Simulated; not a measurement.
**Orbital-resolved density of states of NbGa$_{3}$**

```yaml
crystal:
  lattice:
    - [-1.89650, 1.89650, 4.35245]
    - [1.89650, -1.89650, 4.35245]
    - [1.89650, 1.89650, -4.35245]
  atoms:
    - { symbol: Nb, position: [0.00000, 0.00000, 0.00000] }
    - { symbol: Ga, position: [0.50000, 0.50000, 0.00000] }
    - { symbol: Ga, position: [0.75000, 0.25000, 0.50000] }
    - { symbol: Ga, position: [0.25000, 0.75000, 0.50000] }
```

Atoms are numbered in the order listed.

The cell comes from COD entry 8107412, which wasn't checked; take it as a given geometry.

These are results of DFT, LDA, all-electron LAPW, scalar-relativistic, not measurements.

Sampling and basis: a Γ-centred 14×14×14 k mesh, Fermi–Dirac smearing of 0.05 eV, basis error target 0.5 meV/atom, no spin polarisation.

States per eV for one atom of each kind, in 0.4 eV bins named by their centres, from the Fermi level, projected on a minimal set of Löwdin-orthogonalised atomic shells; orbitals are real harmonics on the Cartesian axes, equal curves share a column, and empty bins are left out, as is all above 6.3 eV, near the top of the computed bands.

Nb1 4d:

```
# E all dz2 dxz=dyz dx2-y2 dxy
-10.7 0.01 0.00 0.00 0.00 0.00
-10.3 0.01 0.00 0.00 0.00 0.00
-9.9 0.02 0.00 0.01 0.00 0.01
-9.5 0.03 0.00 0.01 0.00 0.01
-9.1 0.05 0.01 0.01 0.00 0.02
-8.7 0.07 0.01 0.01 0.00 0.03
-8.3 0.11 0.02 0.02 0.01 0.05
-7.9 0.17 0.03 0.03 0.01 0.08
-7.5 0.12 0.03 0.03 0.01 0.03
-7.1 0.13 0.03 0.04 0.00 0.02
-6.7 0.15 0.03 0.04 0.01 0.02
-6.3 0.19 0.03 0.05 0.03 0.03
-5.9 0.25 0.03 0.05 0.06 0.07
-5.5 0.24 0.03 0.04 0.06 0.07
-5.1 0.24 0.06 0.03 0.07 0.05
-4.7 0.20 0.06 0.02 0.06 0.03
-4.3 0.20 0.04 0.03 0.07 0.03
-3.9 0.47 0.07 0.08 0.13 0.11
-3.5 0.43 0.06 0.05 0.14 0.12
-3.1 0.54 0.07 0.08 0.18 0.12
-2.7 0.97 0.17 0.13 0.22 0.32
-2.3 1.54 0.24 0.28 0.21 0.52
-1.9 1.32 0.34 0.30 0.19 0.18
-1.5 1.51 0.56 0.32 0.13 0.18
-1.1 0.94 0.20 0.27 0.02 0.18
-0.7 0.80 0.07 0.28 0.01 0.16
-0.3 0.64 0.02 0.23 0.02 0.14
0.1 0.43 0.05 0.11 0.09 0.07
0.5 0.97 0.30 0.07 0.42 0.11
0.9 1.64 0.50 0.10 0.69 0.25
1.3 2.06 0.39 0.17 1.20 0.13
1.7 1.11 0.10 0.32 0.26 0.11
2.1 1.11 0.11 0.35 0.07 0.22
2.5 0.66 0.11 0.18 0.05 0.15
2.9 0.94 0.20 0.27 0.08 0.13
3.3 0.57 0.15 0.14 0.06 0.09
3.7 0.44 0.15 0.09 0.03 0.09
4.1 0.45 0.10 0.11 0.02 0.11
4.5 0.43 0.08 0.09 0.02 0.15
4.9 0.35 0.06 0.07 0.03 0.13
5.3 0.30 0.06 0.06 0.02 0.10
5.7 0.17 0.04 0.04 0.03 0.02
6.1 0.20 0.03 0.05 0.03 0.04
```

Ga2 4p:

```
# E all pz px=py
-11.5 0.02 0.01 0.00
-11.1 0.03 0.02 0.01
-10.7 0.05 0.03 0.01
-10.3 0.08 0.05 0.01
-9.9 0.09 0.06 0.02
-9.5 0.08 0.05 0.02
-9.1 0.08 0.05 0.02
-8.7 0.07 0.04 0.01
-8.3 0.08 0.04 0.02
-7.9 0.09 0.06 0.02
-7.5 0.09 0.06 0.01
-7.1 0.08 0.06 0.01
-6.7 0.10 0.05 0.03
-6.3 0.19 0.04 0.08
-5.9 0.22 0.03 0.09
-5.5 0.15 0.03 0.06
-5.1 0.12 0.02 0.05
-4.7 0.08 0.02 0.03
-4.3 0.16 0.05 0.06
-3.9 0.41 0.10 0.16
-3.5 0.30 0.05 0.12
-3.1 0.37 0.04 0.16
-2.7 0.51 0.05 0.23
-2.3 0.48 0.05 0.22
-1.9 0.20 0.06 0.07
-1.5 0.14 0.05 0.05
-1.1 0.08 0.02 0.03
-0.7 0.05 0.01 0.02
-0.3 0.03 0.00 0.02
0.1 0.03 0.00 0.02
0.5 0.24 0.09 0.08
0.9 0.32 0.10 0.11
1.3 0.29 0.09 0.10
1.7 0.45 0.26 0.10
2.1 0.46 0.27 0.09
2.5 0.28 0.12 0.08
2.9 0.43 0.18 0.12
3.3 0.39 0.16 0.11
3.7 0.27 0.14 0.07
4.1 0.27 0.12 0.08
4.5 0.36 0.13 0.11
4.9 0.37 0.11 0.13
5.3 0.43 0.13 0.15
5.7 0.23 0.08 0.08
6.1 0.34 0.11 0.11
```

Ga3 4p:

```
# E all pz px=py
-11.5 0.02 0.00 0.01
-11.1 0.03 0.01 0.01
-10.7 0.05 0.01 0.02
-10.3 0.07 0.01 0.03
-9.9 0.08 0.01 0.04
-9.5 0.09 0.01 0.04
-9.1 0.13 0.02 0.05
-8.7 0.12 0.03 0.05
-8.3 0.16 0.05 0.06
-7.9 0.18 0.05 0.06
-7.5 0.12 0.04 0.04
-7.1 0.11 0.03 0.04
-6.7 0.10 0.03 0.03
-6.3 0.11 0.05 0.03
-5.9 0.12 0.05 0.03
-5.5 0.11 0.05 0.03
-5.1 0.11 0.05 0.03
-4.7 0.10 0.03 0.04
-4.3 0.17 0.05 0.06
-3.9 0.29 0.13 0.08
-3.5 0.20 0.10 0.05
-3.1 0.28 0.15 0.07
-2.7 0.45 0.20 0.13
-2.3 0.52 0.19 0.16
-1.9 0.49 0.18 0.15
-1.5 0.43 0.16 0.14
-1.1 0.19 0.05 0.07
-0.7 0.11 0.01 0.05
-0.3 0.05 0.00 0.02
0.1 0.03 0.01 0.01
0.5 0.13 0.02 0.06
0.9 0.24 0.04 0.10
1.3 0.19 0.04 0.08
1.7 0.24 0.06 0.09
2.1 0.21 0.06 0.08
2.5 0.11 0.03 0.04
2.9 0.19 0.05 0.07
3.3 0.19 0.06 0.07
3.7 0.21 0.06 0.08
4.1 0.26 0.07 0.10
4.5 0.33 0.11 0.11
4.9 0.38 0.14 0.12
5.3 0.43 0.16 0.13
5.7 0.33 0.11 0.11
6.1 0.36 0.15 0.11
```

Nb1 5s:

```
# E all
-11.9 0.02
-11.5 0.06
-11.1 0.06
-10.7 0.06
-10.3 0.05
-9.9 0.04
-9.5 0.03
-9.1 0.03
-8.7 0.02
-8.3 0.03
-7.9 0.02
-7.5 0.01
-7.1 0.01
-6.7 0.02
-6.3 0.03
-5.9 0.03
-5.5 0.02
-5.1 0.02
-4.7 0.01
-4.3 0.02
-3.9 0.05
-3.5 0.03
-3.1 0.02
-2.7 0.02
-2.3 0.01
-1.9 0.01
-1.5 0.01
-1.1 0.01
0.5 0.02
0.9 0.06
1.3 0.05
1.7 0.04
2.1 0.08
2.5 0.06
2.9 0.11
3.3 0.09
3.7 0.10
4.1 0.10
4.5 0.11
4.9 0.09
5.3 0.10
5.7 0.05
6.1 0.10
```

Ga2 4s:

```
# E all
-11.9 0.01
-11.5 0.03
-11.1 0.05
-10.7 0.06
-10.3 0.07
-9.9 0.07
-9.5 0.08
-9.1 0.12
-8.7 0.14
-8.3 0.20
-7.9 0.25
-7.5 0.13
-7.1 0.10
-6.7 0.09
-6.3 0.11
-5.9 0.15
-5.5 0.15
-5.1 0.16
-4.7 0.14
-4.3 0.05
-3.9 0.06
-3.5 0.07
-3.1 0.06
-2.7 0.09
-2.3 0.09
-1.9 0.07
-1.5 0.04
-1.1 0.03
-0.7 0.01
0.5 0.04
0.9 0.09
1.3 0.06
1.7 0.12
2.1 0.16
2.5 0.11
2.9 0.12
3.3 0.11
3.7 0.11
4.1 0.15
4.5 0.21
4.9 0.17
5.3 0.12
5.7 0.04
6.1 0.07
```

Ga3 4s:

```
# E all
-11.9 0.01
-11.5 0.04
-11.1 0.06
-10.7 0.07
-10.3 0.09
-9.9 0.11
-9.5 0.10
-9.1 0.12
-8.7 0.09
-8.3 0.10
-7.9 0.10
-7.5 0.10
-7.1 0.10
-6.7 0.11
-6.3 0.19
-5.9 0.21
-5.5 0.15
-5.1 0.12
-4.7 0.09
-4.3 0.07
-3.9 0.08
-3.5 0.05
-3.1 0.05
-2.7 0.05
-2.3 0.04
-1.9 0.03
-1.5 0.02
-1.1 0.01
-0.3 0.01
0.1 0.01
0.5 0.11
0.9 0.18
1.3 0.12
1.7 0.22
2.1 0.28
2.5 0.19
2.9 0.22
3.3 0.17
3.7 0.13
4.1 0.07
4.5 0.07
4.9 0.08
5.3 0.07
5.7 0.05
6.1 0.06
```

Time and hardware: the run behind this (4 atoms in its input) took 7.6 min of wall time on one thread of Arm Neoverse V1, with a peak memory of 2.1 GiB. Launch command: `dft run input.yaml --threads 1 --pin off --max-ram 4096MiB --backend cpu --events-out ev --progress --plain --runs-dir out`. The host was shared, and the program was a development build.
